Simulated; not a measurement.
Runs of the program on HgSe. Symmetry: Fm-3m, No. 225, cubic system. The conventional cell has a = 5.809 Å, b = 5.809 Å, c = 5.809 Å, α = 90.00°, β = 90.00°, γ = 90.00°. Around Hg (site symmetry m-3m) lie 6 Se at 2.90 Å. Se (site symmetry m-3m) is surrounded by 6 Hg at 2.90 Å. Measurements of this composition are mostly on another form, of space group No. 216.

```tsv
task	level	spin	cell	k mesh	points for each segment of the path	gap on the mesh (eV)	pressure (GPa)	relaxed volume (Å³/atom)
relaxation of cell and atoms	LDA	off	relaxed	8 × 8 × 8	-	none	0.0	(a)
relaxation of cell and atoms	PBEsol	off	relaxed	8 × 8 × 8	-	none	0.0	22.80
band structure	PBEsol	SOC, no magnetisation	as given	6 × 6 × 6	14	none	(c)	-
band structure	LDA	off	as given	8 × 8 × 8	14	none	-6.3	-
band structure	PBEsol	off	as given	8 × 8 × 8	14	none	(b)	-
band structure	RPBE	off	as given	8 × 8 × 8	14	none	1.8	-
band structure	LDA	SOC, no magnetisation	as given	6 × 6 × 6	14	none	-7.0	-
band structure	revPBE	off	as given	8 × 8 × 8	14	none	1.2	-
```

Alike in all rows: potentials or basis built-in PAW; cutoff (eV) 420; smearing fermi-dirac 0.05 eV.

Problem. Fill in the values left out.

Solution. (a) 22.10; (b) -4.3; (c) -5.0.

Caveats: the PAW data sets come from PBE, with cores solved anew for the run's functional, which leaves a small shift of forces and pressure; spin-orbit coupling is left out, which moves the levels of the heavy elements (some runs); the plane-wave basis is chosen anew once the cell has moved, so the energies of steps on either side of that aren't comparable (some runs).

A k mesh can miss the band edges, and rows without SOC leave out spin-orbit coupling on Hg, Se.

A gap of «none» marks a metal or a gap under the smearing width.

Runs at the PBE level aren't shown here.

Run times: 8 timed runs behind this (inputs of 2 atoms) needed 2.9 to 34 s of wall time each (median 4.8 s), on 2 threads of Arm Neoverse V1. Of these: revPBE band structure, 2.9 s; RPBE band structure, 2.9 s; LDA band structure, 3.9 s; PBEsol cell relaxation, 5.7 s; LDA band structure with spin-orbit coupling, 22 s; PBEsol band structure with spin-orbit coupling, 34 s. The times give a sense of scale, and aren't a controlled comparison. The hosts were shared, and the program was a development build.
